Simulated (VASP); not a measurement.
A run of VASP 6.6.1 is set up as follows.

File INCAR:

```
ALGO = Normal
EDIFF = 1E-6
ENCUT = 520
GGA = PS
ISIF = 2
ISMEAR = 0
ISPIN = 2
LASPH = T
LCHARG = F
LDAU = T
LDAUJ = 0 0
LDAUL = 2 -1
LDAUPRINT = 1
LDAUTYPE = 2
LDAUU = 4 0
LMAXMIX = 4
LORBIT = 11
LREAL = F
LWAVE = F
MAGMOM = 0 0 0 0
NBANDS = 28
NELM = 150
PREC = Accurate
SIGMA = 0.05
```

Contents of KPOINTS:

```
k-points
0
Gamma
  7 7 4
```

POSCAR

```
TaN
1.0
    3.0480018400      0.0000000000      0.0000000000
   -1.5240009200      2.6396470300      0.0000000000
    0.0000000000      0.0000000000      4.9179997800
Ta N
2 2
Direct
    0.0000000000      0.0000000000      0.0000000000
    0.0000000000      0.0000000000      0.5000000000
    0.3333333333      0.6666666667      0.2500000000
    0.6666666667      0.3333333333      0.7500000000
```

Potentials or basis: VASP PAW PBE potentials, release 64 (Ta_pv, N).

The run is started by

```console
$ cat potpaw_PBE.64/Ta_pv/POTCAR potpaw_PBE.64/N/POTCAR > POTCAR
$ mpirun -np 1 vasp_std > vasp.out
```

Problem. Estimate the band gap on the k mesh.

Solution. None (metal or under the smearing width).

Problem. Estimate the pressure.

Solution. 64.7 GPa.

Problem. Estimate the net moment.

Solution. 0.00 μB per cell.

Eigenvalues of the final occupation matrices:
```csv
site,spin,trace,eigenvalues
site 1 d,1,1.33,0.22 0.22 0.26 0.26 0.39
site 1 d,2,1.33,0.22 0.22 0.26 0.26 0.39
site 2 d,1,1.33,0.22 0.22 0.26 0.26 0.39
site 2 d,2,1.33,0.22 0.22 0.26 0.26 0.39
```

Caveat: the pressure on the cell as given is tens of GPa; the PAW data sets were made with another functional, which shifts forces and pressure a little. The run has no spin-orbit coupling, so splittings on Ta are missing.

Timing: the PBEsol+U single point behind this (4 atoms in its input) took 26 s of wall time on one MPI rank of Intel Xeon 6975P-C (Granite Rapids). The host was shared with other jobs, which can slow a run.
